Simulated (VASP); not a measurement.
# Settings for BeSe: band structure

BeSe, F-43m (no. 216), 2 atoms in the cell. R2SCAN; PAW potentials Se, Be (PBE set). VASP 6.6.1.

Wanted: band energies at the path's corners within 0.006 eV; smallest gap over path and mesh within 0.003 eV.

What the run is for: bands; Route: KPOINTS_OPT.

Caution: the series after EDIFF ran at its loose choice, so their scatter is partly unfinished convergence.

Band energies at the path's corners: the two highest filled and two next bands alone, counted from the valence top.

POSCAR:
```
BeSe
1.0
    0.0000000000      2.5350000000      2.5350000000
    2.5350000000      0.0000000000      2.5350000000
    2.5350000000      2.5350000000      0.0000000000
Se Be
1 1
Direct
    0.7500000000      0.7500000000      0.7500000000
    0.0000000000      0.0000000000      0.0000000000
```

The series start from Plane-wave cutoff (eV): 290; k-point mesh: 6 × 6 × 6; Electronic threshold (eV): 1e-6; Precision mode (PREC): Accurate; Bands in all (NBANDS): 16; Aspherical gradient terms in the spheres (LASPH): yes. Each series keeps the choices made before it, and each single choice may use up half of a tolerance.

## Plane-wave cutoff (eV)

| Plane-wave cutoff (eV) | Band energies at the path's corners, largest deviation (eV) | Smallest gap over path and mesh (eV) | Time (s) |
|---|---|---|---|
| 200 | 0.0233 | 2.9881 | 23 |
| 250 | 0.0072 | 3.0008 | 23 |
| 290 | 0.0021 | 3.0019 | 28 |
| 320 | 0.0018 | 3.0015 | 26 |
| 400 | 0.0012 | 3.0012 | 28 |
| 500 (reference) | 0.0000 | 3.0005 | 59 |

Chosen: 290, the loosest value from which every tighter one stays within half of the tolerance.

## k-point mesh

| k-point mesh | Band energies at the path's corners, largest deviation (eV) | Smallest gap over path and mesh (eV) |
|---|---|---|
| 3 × 3 × 3 | 0.0440 | 2.9613 |
| 4 × 4 × 4 | 0.0129 | 2.9909 |
| 5 × 5 × 5 | 0.0039 | 2.9994 |
| 6 × 6 × 6 | 0.0012 | 3.0019 |
| 8 × 8 × 8 | 0.0001 | 3.0031 |
| 9 × 9 × 9 (reference) | 0.0000 | 3.0031 |

Chosen: 6 × 6 × 6.

## Electronic threshold (eV)

| Electronic threshold (eV) | Band energies at the path's corners, largest deviation (eV) | Smallest gap over path and mesh (eV) | Time (s) |
|---|---|---|---|
| 0.001 | 0.0057 | 2.9887 | 12 |
| 0.0001 | 0.0005 | 3.0023 | 15 |
| 1e-5 | 0.0001 | 3.0019 | 18 |
| 1e-6 | 0.0000 | 3.0019 | 20 |
| 1e-7 (reference) | 0.0000 | 3.0019 | 22 |

Chosen: 0.0001.

## Precision mode (PREC)

| Precision mode (PREC) | Band energies at the path's corners, largest deviation (eV) | Smallest gap over path and mesh (eV) | Time (s) |
|---|---|---|---|
| SingleN | 0.0039 | 2.9984 | 6.7 |
| Normal | 0.0002 | 3.0023 | 7.4 |
| Accurate (reference) | 0.0000 | 3.0023 | 15 |

Chosen: Normal.

## Bands in all (NBANDS)

| Bands in all (NBANDS) | Band energies at the path's corners, largest deviation (eV) | Smallest gap over path and mesh (eV) | Time (s) |
|---|---|---|---|
| 6 | 0.0161 | 3.0018 | 5.3 |
| 7 | 0.0004 | 3.0009 | 4.8 |
| 8 | 0.0003 | 3.0010 | 5.1 |
| 10 | 0.0007 | 3.0024 | 5.8 |
| 16 | 0.0004 | 3.0023 | 7.4 |
| 26 (reference) | 0.0000 | 3.0026 | 9.3 |

Chosen: 10.

All of these runs have EDIFF = 0.0001, as chosen above, so part of the differences may be unfinished self-consistency or another electronic state.

## Aspherical gradient terms in the spheres (LASPH)

| Aspherical gradient terms in the spheres (LASPH) | Band energies at the path's corners, largest deviation (eV) | Smallest gap over path and mesh (eV) | Time (s) |
|---|---|---|---|
| yes | 0.0000 | 3.0024 | 5.8 |
| no | 0.0077 | 3.0047 | 2.9 |

Chosen: yes; no other choice that stays within half of the tolerance saves 30 % of the time.

## All choices together

| Input | Band energies at the path's corners, largest deviation (eV) | Smallest gap over path and mesh (eV) | Time (s) |
|---|---|---|---|
| the program's defaults (naive) | 0.0112 | 3.0005 | 4.0 |
| chosen settings | 0.0018 | 3.0024 | 5.8 |
| reference settings throughout | 0.0000 | 3.0020 | 238 |

The tolerance is met.

## The input

INCAR:
```
SYSTEM = BeSe
ALGO = Normal ; EDIFF = 1E-4
EFERMI = MIDGAP ; ENCUT = 290
GGA_COMPAT = .False. ; ISMEAR = 0
LASPH = .True. ; LCHARG = .False.
LMIXTAU = .True. ; LREAL = .False.
LWAVE = .False. ; METAGGA = R2SCAN
NBANDS = 10 ; NELM = 120
PREC = Normal ; SIGMA = 0.03
```

KPOINTS:
```
Automatic mesh
0
Gamma
  6 6 6
  0 0 0
```

KPOINTS_OPT:
```
path GXWKGLUWLK,UX
5
line-mode
reciprocal
 0.0000000000  0.0000000000  0.0000000000  G
 0.5000000000  0.0000000000  0.5000000000  X

 0.5000000000  0.0000000000  0.5000000000  X
 0.5000000000  0.2500000000  0.7500000000  W

 0.5000000000  0.2500000000  0.7500000000  W
 0.3750000000  0.3750000000  0.7500000000  K

 0.3750000000  0.3750000000  0.7500000000  K
 0.0000000000  0.0000000000  0.0000000000  G

 0.0000000000  0.0000000000  0.0000000000  G
 0.5000000000  0.5000000000  0.5000000000  L

 0.5000000000  0.5000000000  0.5000000000  L
 0.6250000000  0.2500000000  0.6250000000  U

 0.6250000000  0.2500000000  0.6250000000  U
 0.5000000000  0.2500000000  0.7500000000  W

 0.5000000000  0.2500000000  0.7500000000  W
 0.5000000000  0.5000000000  0.5000000000  L

 0.5000000000  0.5000000000  0.5000000000  L
 0.3750000000  0.3750000000  0.7500000000  K

 0.6250000000  0.2500000000  0.6250000000  U
 0.5000000000  0.0000000000  0.5000000000  X
```

Commands:
```
cat potpaw_PBE.64/Se/POTCAR potpaw_PBE.64/Be/POTCAR > POTCAR
mpirun -np 1 vasp_std > vasp.out
```

Limits: r2SCAN gaps are mostly well below measured ones; 5 points a segment give these numbers, but are too few to draw the bands.

The chosen input took VASP 6.6.1 5.8 s on 1 core (Intel Xeon 6975P-C (Granite Rapids)), a shared host.

## An input that fails: tetrahedra on too few k points

VASP's message: IBZKPT: tetrahedron method fails for NKPT<4. NKPT = 1.

k mesh: 6 × 6 × 6 becomes 1 × 1 × 1.

Changes against the starting input:
```
- ISMEAR = 0
- NELM = 120
+ ISMEAR = -5
+ NELM = 76
```
